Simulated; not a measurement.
# MnAu2 (I4/mmm): notebook

One crystal, MnAu2, is run at these levels: PBEsol; tasks: band structure.

All numbers are computed with an electronic-structure code; they aren't measurements. Logs are shortened: lines on timing, memory, paths and dates and some standing lists are left out, and cuts for length are marked.

### Step 1. The structure

It takes space group I4/mmm (No. 139, tetragonal). The conventional cell has a = 3.363 Å, b = 3.363 Å, c = 8.592 Å, α = 90.00°, β = 90.00°, γ = 90.00°. Au (site symmetry 4mm) has 5 Au at 2.58 to 2.93 Å and 4 Mn at 2.70 Å as nearest neighbours. Around Mn (site symmetry 4/mmm) lie 10 Au at 2.70 to 3.01 Å.

### Step 2. Band structure, PBEsol, collinear spin, ferromagnetic start

File input.yaml:

```yaml
crystal:
  lattice:
    - [-1.6815, 1.6815, 4.296]
    - [1.6815, -1.6815, 4.296]
    - [1.6815, 1.6815, -4.296]
  atoms:
    - { symbol: Au, position: [0.65, 0.65, 0.0] }
    - { symbol: Au, position: [0.35, 0.35, 0.0] }
    - { symbol: Mn, position: [0.0, 0.0, 0.0], spin: 4.0 }
kpoints:
  mp_grid: { grid: [8, 8, 8] }
  band_path:
    path:
      - [0.0, 0.0, 0.0]
      - [-0.5, 0.5, 0.0]
      - [-0.5, 0.5, -0.0766011346]
      - [-0.2883005673, 0.2883005673, -0.2883005673]
      - [0.0, 0.0, 0.0]
      - [0.5, 0.5, -0.5]
      - [0.2883005673, 0.7116994327, -0.7116994327]
      - [0.0, 0.5, -0.5]
    npoints: 10
scf:
  occupations: { method: fermi_dirac, width: 0.05 }
hamiltonian:
  xc: pbesol
  pseudopotentials: { kind: all_electron, lapw: { basis_error: 0.002 } }
magnetization:
  spin_polarized: true
output:
  forces: true
  stress: true
  eigenvalues: true
```

Potentials or basis: all-electron LAPW, scalar-relativistic.

Launch:

```console
> dft run input.yaml --threads 4 --pin off --max-ram 12288MiB --backend cpu --events-out ev --progress --plain --runs-dir out
```

The log of the run:

```text
Warning: RAYON_NUM_THREADS=4 ignored (pool sized by the plan → 4); use --threads N
LAPW: plane waves up to 8.860 Å⁻¹, error target 2.0e-3 eV per atom; small_component_spin mean_spin; Mn in spheres of 1.289 Å, 15 of its electrons in bands, Dirac shells []; Au in spheres of 1.289 Å, 43 of its electrons in bands, Dirac shells [] (how accurate: hamiltonian.pseudopotentials.lapw.basis_error, Limitations)
Engine: dft, x86_64-unknown-linux-gnu
Pseudopotentials: kind: all_electron
Pseudopotential: Au, LAPW, valence charge 43, lapw/all_electron/scalar/gaussian/Au, Koelling and Harmon's equation, gaussian nucleus
Pseudopotential: Mn, LAPW, valence charge 15, lapw/all_electron/scalar/gaussian/Mn, Koelling and Harmon's equation, gaussian nucleus
Functional definition: PBEsol
  exchange = pbesol_x
  correlation = pbesol_c
Crystal: 3 atoms, lattice volume = 48.587 Å³
Basis set: ecut = 299.0878306862598 eV, 577 PW (Γ), FFT grids on a1+a3, a2+a3, a3, exchange–correlation at level 2
Bands: 63, of which v1, the nominal top of the filled ones, is band 51 counted from 1 (50 counted from 0)
Symmetry: 16 space group operations
Space group: I4/mmm (ITA 139), of the structure as read, at distance tolerance 3.6e-5 Å
Magnetic group: BNS 139.531 (UNI 1191), of the structure as read, at distance tolerance 3.6e-5 Å
k-points: 59 of 512
Non-local potential: Au, projectors of the file, none
Non-local potential: Mn, projectors of the file, none
Initial density: superposition of atomic densities (chi_scale 0.1, normalization cell, long waves kept (reshape's long-wave potential 0.00 eV rms))
Starting moments: Σ|m| = 4 μB on 1 of 3 sites
Initial wavefunctions: plane waves of lowest kinetic energy (no species holds an atomic orbital)
Functional: x = pbesol(κ = 0.804, μ = 0.12345679012345678), c = pbesol(β = 0.046)
iter 1 solved again at ethr=3.75e-3 eV; its pass at ethr=1.00e-1 eV (dr2=3.79e0 eV) is discarded
SCF iter   1: F=—  HF=-1065665.105026 eV  |F-HF|=—  |Δ(HF+E_count)|=         —  Δρ=3.73e-2 (↑2.74e-2 ↓3.73e-2)  dr2=3.79e0  dr2_m=1.39e-2  M=3.826 μB ∫|m|=3.977 μB  β_m=0.30  ethr=3.75e-3  ⟨swp⟩=2.0  Hψ=46259  notcnv=0
Mixer restart at iter 1: flushing history
preconditioner: auto → Kerker (q_TF=auto, 3.082 Å⁻¹)  [metal: Δε(μ)=0.040 eV  Ē_g=12.250 eV  σ=0.050 eV  W_gap=0.19  n_scr=32 (ndim 8)  ℏωp=28.7 eV  f_vac=0.000  D(μ)=1.18/eV (n_scr^D=10)]
spin=Collinear: Kerker preconditioning applied to the charge; magnetization (m = ρ↑ − ρ↓) channel mixes plain (no charge-response kernel on spin).
SCF iter   2: F=—  HF=-1065663.649326 eV  |F-HF|=—  |Δ(HF+E_count)|=    1.46e0  Δρ=1.43e-2 (↑1.10e-2 ↓1.43e-2)  dr2=5.41e-1  dr2_m=3.93e-3  M=3.969 μB ∫|m|=4.135 μB  β_m=0.32  ethr=3.75e-3  ⟨swp⟩=2.0  Hψ=21259  notcnv=0
SCF iter   3: F=—  HF=-1065663.505905 eV  |F-HF|=—  |Δ(HF+E_count)|=         —  Δρ=1.01e-2 (↑8.58e-3 ↓1.01e-2)  dr2=3.47e-1  dr2_m=2.57e-3  M=3.983 μB ∫|m|=4.166 μB  β_m=0.44  ethr=5.36e-4  ⟨swp⟩=2.0  Hψ=22172  notcnv=0  defer=1
the basis was enlarged: its passes take 827.2 KiB over the memory plan, 4 of 4 planned eigensolver slots
SCF iter   4: F=—  HF=-1065663.439188 eV  |F-HF|=—  |Δ(HF+E_count)|=   6.67e-2  Δρ=5.04e-3 (↑4.61e-3 ↓5.04e-3)  dr2=1.03e-1  dr2_m=4.12e-4  M=3.985 μB ∫|m|=4.194 μB  β_m=0.53  ethr=3.44e-4  ⟨swp⟩=2.0  Hψ=21362  notcnv=0
SCF iter   5: F=—  HF=-1065663.422101 eV  |F-HF|=—  |Δ(HF+E_count)|=   1.71e-2  Δρ=2.05e-3 (↑2.05e-3 ↓1.79e-3)  dr2=1.88e-2  dr2_m=2.07e-5  M=3.988 μB ∫|m|=4.217 μB  β_m=0.63  ethr=1.02e-4  ⟨swp⟩=2.0  Hψ=21306  notcnv=0
SCF iter   6: F=—  HF=-1065663.420331 eV  |F-HF|=—  |Δ(HF+E_count)|=   1.77e-3  Δρ=8.12e-4 (↑8.12e-4 ↓7.61e-4)  dr2=2.37e-3  dr2_m=1.47e-5  M=3.987 μB ∫|m|=4.221 μB  β_m=0.68  ethr=1.86e-5  ⟨swp⟩=2.0  Hψ=20993  notcnv=0
iter 7 solved again at ethr=1.64e-7 eV; its pass at ethr=2.35e-6 eV (dr2=1.65e-4 eV) is discarded
SCF iter   7: F=—  HF=-1065663.420160 eV  |F-HF|=—  |Δ(HF+E_count)|=   1.71e-4  Δρ=3.21e-4 (↑2.71e-4 ↓3.21e-4)  dr2=1.65e-4  dr2_m=3.57e-6  M=3.991 μB ∫|m|=4.223 μB  β_m=0.84  ethr=1.64e-7  ⟨swp⟩=2.0  Hψ=35902  notcnv=0
SCF iter   8: F=—  HF=-1065663.420193 eV  |F-HF|=—  |Δ(HF+E_count)|=   3.30e-5  Δρ=7.11e-5 (↑7.09e-5 ↓7.11e-5)  dr2=1.16e-5  dr2_m=1.06e-8  M=3.993 μB ∫|m|=4.222 μB  β_m=0.79  ethr=1.64e-7  ⟨swp⟩=2.2  Hψ=20997  notcnv=0
SCF iter   9: F=—  HF=-1065663.420191 eV  |F-HF|=—  |Δ(HF+E_count)|=   1.27e-6  Δρ=3.72e-5 (↑3.72e-5 ↓3.53e-5)  dr2=2.69e-6  dr2_m=1.40e-8  M=3.993 μB ∫|m|=4.222 μB  β_m=0.89  ethr=1.15e-8  ⟨swp⟩=2.0  Hψ=20962  notcnv=0
SCF iter  10: F=—  HF=-1065663.420191 eV  |F-HF|=—  |Δ(HF+E_count)|=   1.28e-7  Δρ=1.47e-5 (↑1.47e-5 ↓1.44e-5)  dr2=5.00e-7  dr2_m=3.26e-9  M=3.993 μB ∫|m|=4.222 μB  β_m=0.95  ethr=2.67e-9  ⟨swp⟩=2.0  Hψ=20962  notcnv=0
SCF iter  11: F=—  HF=-1065663.420191 eV  |F-HF|=—  |Δ(HF+E_count)|=   1.79e-7  Δρ=6.28e-6 (↑6.28e-6 ↓5.29e-6)  dr2=1.22e-7  dr2_m=2.85e-10  M=3.993 μB ∫|m|=4.222 μB  β_m=0.70  ethr=4.95e-10  ⟨swp⟩=2.0  Hψ=20962  notcnv=0
SCF iter  12: F=—  HF=-1065663.420191 eV  |F-HF|=—  |Δ(HF+E_count)|=   2.09e-7  Δρ=2.91e-6 (↑2.91e-6 ↓2.87e-6)  dr2=1.76e-8  dr2_m=1.78e-11  M=3.993 μB ∫|m|=4.222 μB  β_m=0.80  ethr=1.21e-10  ⟨swp⟩=2.0  Hψ=20962  notcnv=0
SCF iter  13: F=-1065663.420191 eV  HF=-1065663.420191 eV  |F-HF|=2.33e-10  |Δ(HF+E_count)|=  2.33e-10  Δρ=1.30e-6 (↑1.25e-6 ↓1.30e-6)  dr2=3.84e-9  dr2_m=1.09e-11  M=3.993 μB ∫|m|=4.222 μB  ethr=1.74e-11  ⟨swp⟩=2.0  Hψ=20962  notcnv=0
SCF 1 converged in 13 iterations: F = -1065663.420191 eV  dr2 = 3.84e-9
NSCF: frozen V_eff on 71 k-points
SCF converged after 13 iterations
Magnetization: 3.9926 μB (52.4963 up, 48.5037 down)
Absolute magnetization: 4.2223 μB (∫|ρ↑−ρ↓|)
Spin contamination: 0.1684 ħ² per cell (⟨S²⟩ above its minimum at these occupations)
Per-site moments (μB) at R_I (Å): [(0.06821623828232504, 1.288799980795377), (0.06821623828232504, 1.288799980795377), (3.8293326537174686, 1.288799980795377)]
Free energy (F): -1065663.420191 eV
Harris-Foulkes:  -1065663.420191 eV  (|F-HF|=2.33e-10)
Internal energy: -1065663.411036 eV  (E = F + TS)
E sigma→0 (E₀):  -1065663.415614 eV
Entropy (-TS):   -0.009155 eV (-3.052 meV/atom)
Fermi energy:    22.225858 eV
--- Per-component energies (eV) ---
  E_band       = -8099.983392
  E_kinetic    = 1210502.418375
  E_xc         = -20937.045342
  E_electrostatic = -2255228.784069  (all electrons and nuclei)
  E_smearing   = -0.009155  (= −TS)
  E_closure    = 0.000000  (closes the sum)
  E_atoms      = -1065645.471339  (free atoms, spherical and without spin; not in F)
  Σ components = -1065663.420191   (vs F -1065663.420191, Δ=0.00e0)
  Basis errors (estimates in eV, not in F): energy 5.4e-4 per atom: plane waves 4.4e-4 (2.4e-4 summed), levels above the bands 2.8e-141, relativity 6.2e-8, radial functions 9.5e-5, core shells 5.1e-7; eigenvalues (radial functions only) 1.5e-6; not estimated: angular momenta, meshes, grids; target (lapw.basis_error) 2.0e-3; muffin-tin radii Mn 1.289 Å, Au 1.289 Å
--- Forces (eV/Å), atoms counted from 1 ---
  atom   1  Au    -0.00000000    -0.00000000     1.99783363
  atom   2  Au     0.00000000    -0.00000000    -1.99783363
  atom   3  Mn    -0.00000000     0.00000000     0.00000000
  max |Σ_I F_I| component: 4.51e-17 eV/Å
--- Stress (GPa, compression-positive) ---
       -1.891599      -0.000000       0.000000
       -0.000000      -1.891599       0.000000
        0.000000       0.000000       7.099988
  P = ⅓ Tr σ = 1.1056 GPa (11.056 kbar)
--- Band table (eV; the first three rows and the last of 118) ---
  k-point 0 ↑: bands = ["-300.7621", "-300.7621", "-300.7439", "-300.7439", "-300.7439", "-300.7439", "-300.7407", "-300.7407", "-300.7367", "-300.7367", "-83.6877", "-83.6707", "-58.7041", "-56.7203", "-56.7196", "-56.7181", "-56.7181", "-56.7176", "-56.7176", "-56.7090", "-56.7071", "-56.7037", "-56.7037", "-56.7033", "-56.7033", "-56.7020", "-56.7019", "-35.2416", "-35.0513", "-35.0513", "-35.0209", "-35.0209", "-34.9829", "-27.5815", "-27.5815", "-27.5516", "12.5411", "16.4826", "16.5175", "16.6995", "16.8147", "17.1289", "17.7118", "17.7118", "18.0273", "18.0273", "19.0661", "19.1110", "19.7837", "19.7837", "20.3326", "20.8043", "24.3823", "25.4278", "31.3408", "31.3408", "31.8357", "31.8357", "32.7081", "33.6904", "34.5952", "36.3534", "38.6024"]
  k-point 1 ↑: bands = ["-300.7621", "-300.7621", "-300.7439", "-300.7439", "-300.7439", "-300.7439", "-300.7407", "-300.7407", "-300.7367", "-300.7367", "-83.6872", "-83.6711", "-58.7039", "-56.7202", "-56.7196", "-56.7181", "-56.7181", "-56.7176", "-56.7176", "-56.7090", "-56.7071", "-56.7037", "-56.7037", "-56.7033", "-56.7033", "-56.7019", "-56.7019", "-35.2389", "-35.0546", "-35.0498", "-35.0299", "-35.0221", "-34.9818", "-27.5840", "-27.5833", "-27.5510", "13.0225", "16.6257", "16.6311", "16.6848", "16.6887", "17.1194", "17.2347", "17.7993", "17.9793", "17.9948", "18.7294", "19.3027", "19.8253", "20.2765", "20.4388", "20.9354", "24.9235", "25.8545", "28.8009", "29.2494", "29.9637", "30.6192", "36.1066", "36.1479", "36.3812", "36.8907", "37.5195"]
  k-point 2 ↑: bands = ["-300.7621", "-300.7621", "-300.7439", "-300.7439", "-300.7439", "-300.7439", "-300.7407", "-300.7407", "-300.7367", "-300.7367", "-83.6859", "-83.6720", "-58.7034", "-56.7201", "-56.7197", "-56.7181", "-56.7180", "-56.7177", "-56.7177", "-56.7090", "-56.7072", "-56.7037", "-56.7037", "-56.7033", "-56.7033", "-56.7019", "-56.7019", "-35.2307", "-35.0627", "-35.0540", "-35.0424", "-35.0251", "-34.9826", "-27.5888", "-27.5876", "-27.5502", "14.1847", "16.0435", "16.5921", "16.9240", "16.9248", "17.1413", "17.3608", "17.3726", "17.9777", "18.4782", "19.2268", "19.3353", "19.8698", "20.1915", "20.6769", "20.7832", "26.1943", "26.1956", "27.3087", "27.7752", "27.9654", "28.5439", "32.6152", "37.8736", "38.2346", "38.8989", "39.8870"]
  k-point 58 ↓: bands = ["-300.7516", "-300.7516", "-300.7343", "-300.7343", "-300.7343", "-300.7343", "-300.7311", "-300.7311", "-300.7260", "-300.7260", "-83.6163", "-83.6115", "-56.7059", "-56.7054", "-56.7031", "-56.7031", "-56.7030", "-56.7030", "-56.6949", "-56.6933", "-56.6892", "-56.6892", "-56.6886", "-56.6886", "-56.6877", "-56.6873", "-54.6264", "-35.1110", "-34.9979", "-34.9979", "-34.9575", "-34.9268", "-34.9268", "-23.5739", "-23.5739", "-23.5591", "14.8268", "15.3218", "15.5964", "15.8811", "16.8766", "16.8766", "17.9160", "18.1006", "18.5038", "19.2970", "19.2970", "20.0776", "23.1466", "23.6359", "23.6359", "23.8191", "24.0521", "27.3734", "27.3734", "32.9948", "33.0614", "35.8509", "36.3871", "38.2919", "38.2919", "38.4738", "39.6452"]
```

Wall time 55 s (4 threads of Intel Xeon Platinum 8375C at 2.90GHz (Ice Lake), shared host); peak memory 0.94 GiB.

What came out:

```yaml
Free_energy: -1065663.4202 eV
Pressure: 1.1 GPa
Largest_force: 1.998 eV/Å
Band_gap_along_the_path: none (metal or under the smearing width)
Net_moment: 3.99 μB per cell
Absolute_moment: 4.22 μB per cell
Site_moments: Au +0.07; Mn +3.83 μB
```

Forces in eV/Å, atoms in the order of the input:
```
Au   0.000  0.000  1.998
Au   0.000  0.000 -1.998
Mn   0.000  0.000  0.000
```

Stress tensor (GPa, compression positive):
```
-1.89  0.00  0.00
 0.00 -1.89  0.00
 0.00  0.00  7.10
```

Levels at the corners of the path, in eV from the Fermi level:
Spin up:
```
point  band 50  band 51  band 52  band 53  band 54  band 55
    Γ    -2.44    -1.89    -1.42     2.16     3.20     9.11
    X    -1.93    -1.43    -1.38     2.05     2.66     3.61
    Y    -2.06    -1.39    -0.69     1.47     1.67     3.19
    S    -2.05    -1.65    -1.33    -1.32    -1.32     7.38
    Γ    -2.44    -1.89    -1.42     2.16     3.20     9.11
    Z    -1.72    -1.55    -1.55    -1.07     4.84     4.84
   S1    -2.05    -1.65    -1.33    -1.32    -1.32     7.38
    N    -1.57    -1.50    -1.17    -1.12    -0.22     4.43
```
Spin down:
```
point  band 45  band 46  band 47  band 48  band 49  band 50  band 51  band 52  band 53  band 54
    Γ    -4.14    -4.14    -3.11    -1.01     0.81     0.81     1.11     1.68     3.37     3.93
    X    -3.05    -2.68    -2.27    -1.22    -0.85     1.04     1.19     2.04     2.68     3.91
    Y    -2.91    -2.80    -2.40    -1.26    -0.71     1.09     1.20     2.10     2.83     2.99
    S    -2.91    -2.66    -2.66    -2.33    -1.86     1.12     1.18     1.41     1.89     2.01
    Γ    -4.14    -4.14    -3.11    -1.01     0.81     0.81     1.11     1.68     3.37     3.93
    Z    -3.72    -2.93    -2.93    -2.15     0.92     1.41     1.41     1.59     1.83     5.15
   S1    -2.91    -2.66    -2.66    -2.33    -1.86     1.12     1.18     1.41     1.89     2.01
    N    -3.60    -2.78    -2.66    -2.19     0.02     0.69     1.33     1.44     1.96     2.11
```

Caveat: the k mesh is thin for a metal, which can move the energy by tens of meV per atom; spin-orbit coupling is left out, which moves the levels of the heavy elements; forces of over 1 eV/Å show positions far from the minimum, so gaps and moduli don't describe the material at rest.

### Step 3. Band structure, PBEsol, non-collinear spin, ferromagnetic start, spin-orbit coupling

input.yaml: that of step 2 with these lines changed.

```diff
@@ -8,3 +8,3 @@
     - { symbol: Au, position: [0.35, 0.35, 0.0] }
-    - { symbol: Mn, position: [0.0, 0.0, 0.0], spin: 4.0 }
+    - { symbol: Mn, position: [0.0, 0.0, 0.0], spin: 3.999, spin_axis: [0.57735, 0.57735, 0.57735] }
 kpoints:
@@ -28,3 +28,4 @@
 magnetization:
-  spin_polarized: true
+  noncollinear: true
+  spin_orbit: true
 output:
```

Potentials or basis: all-electron LAPW, relativistic spinors.

Launch:

```console
> dft run input.yaml --threads 4 --pin off --max-ram 12288MiB --backend cpu --events-out ev --progress --plain --runs-dir out
```

The log of the run:

```text
[... 81 lines left out ...]
  k-point 149: bands = ["-311.2462", "-311.2462", "-311.2428", "-311.2428", "-311.2400", "-311.2400", "-311.2369", "-311.2369", "-293.1551", "-293.1551", "-293.1508", "-293.1508", "-293.1442", "-293.1442", "-293.1427", "-293.1427", "-293.1385", "-293.1385", "-293.1373", "-293.1373", "-83.5298", "-83.5249", "-83.4657", "-83.4608", "-58.6900", "-58.5573", "-58.5572", "-58.5532", "-58.5531", "-58.5482", "-58.5480", "-58.5449", "-58.5448", "-58.5416", "-58.5415", "-58.5393", "-58.5392", "-54.7466", "-54.7464", "-54.7422", "-54.7422", "-54.7400", "-54.7399", "-54.7362", "-54.7362", "-54.7326", "-54.7324", "-54.7312", "-54.7312", "-54.7256", "-54.7254", "-54.7234", "-54.7233", "-54.6268", "-47.2574", "-47.2516", "-47.2341", "-47.2282", "-30.7337", "-30.6896", "-30.6810", "-30.6444", "-30.6230", "-30.5844", "-30.5755", "-30.5336", "-28.0700", "-27.6621", "-27.1418", "-23.8999", "-23.4993", "-23.1603", "14.7483", "14.7968", "14.9302", "15.2056", "15.2332", "15.4682", "15.4931", "15.6884", "16.3719", "16.3963", "16.6008", "16.6074", "17.8089", "17.8181", "17.9396", "18.3468", "18.5799", "18.6013", "18.6275", "18.8154", "19.3010", "19.5545", "20.0267", "20.1402", "20.1889", "20.5312", "20.6384", "20.8204", "21.2449", "23.1688", "23.5908", "23.6795", "23.8340", "24.0663", "26.3688", "26.5146", "27.6434", "27.8308", "32.4307", "32.5618", "32.9776", "33.0123", "34.7352", "35.8609", "36.3910", "36.4580", "36.5988", "36.7792", "37.9339", "38.2135"]
```

bands.tsv:

```text
[... 55 lines left out ...]
```

Wall time 8.3 min (4 threads of Intel Xeon Platinum 8375C at 2.90GHz (Ice Lake), shared host); peak memory 3 GiB.

What came out:

| Item | Value |
| --- | --- |
| Free energy | -1067637.7824 eV |
| Pressure | -0.1 GPa |
| Largest force | 1.978 eV/Å |
| Band gap along the path | none (metal or under the smearing width) |
| Net moment | 3.97 μB per cell |
| Absolute moment | 4.21 μB per cell |

Forces in eV/Å, atoms in the order of the input:
```
Au   0.000  0.000  1.978
Au   0.000  0.000 -1.978
Mn   0.000  0.000  0.000
```

Levels at the corners of the path, in eV from the Fermi level:
| point | band 98 | band 99 | band 100 | band 101 | band 102 | band 103 | band 104 | band 105 |
| --- | --- | --- | --- | --- | --- | --- | --- | --- |
| Γ | -1.81 | -1.35 | -1.00 | 0.73 | 0.87 | 1.15 | 1.71 | 2.13 |
| X | -1.48 | -1.28 | -1.27 | -0.86 | 1.06 | 1.21 | 2.06 | 2.11 |
| Y | -1.34 | -1.20 | -0.73 | -0.72 | 1.10 | 1.22 | 1.52 | 1.73 |
| S | -1.90 | -1.71 | -1.56 | -1.29 | -1.24 | -1.21 | 1.16 | 1.21 |
| Γ | -1.81 | -1.35 | -1.00 | 0.73 | 0.87 | 1.15 | 1.71 | 2.13 |
| Z | -1.67 | -1.57 | -1.38 | -0.96 | 0.96 | 1.39 | 1.48 | 1.63 |
| S1 | -1.90 | -1.71 | -1.56 | -1.29 | -1.24 | -1.21 | 1.16 | 1.21 |
| N | -1.59 | -1.38 | -1.16 | -1.00 | -0.29 | -0.07 | 0.74 | 1.34 |

Moments on the atoms (μB; x, y, z):
```
Au  0.05 0.05 0.05
Au  0.05 0.05 0.05
Mn  2.03 2.03 2.03
```

Caveat: the k mesh is thin for a metal, which can move the energy by tens of meV per atom; the magnetic state may not be the lowest; forces of over 1 eV/Å show positions far from the minimum, so gaps and moduli don't describe the material at rest.
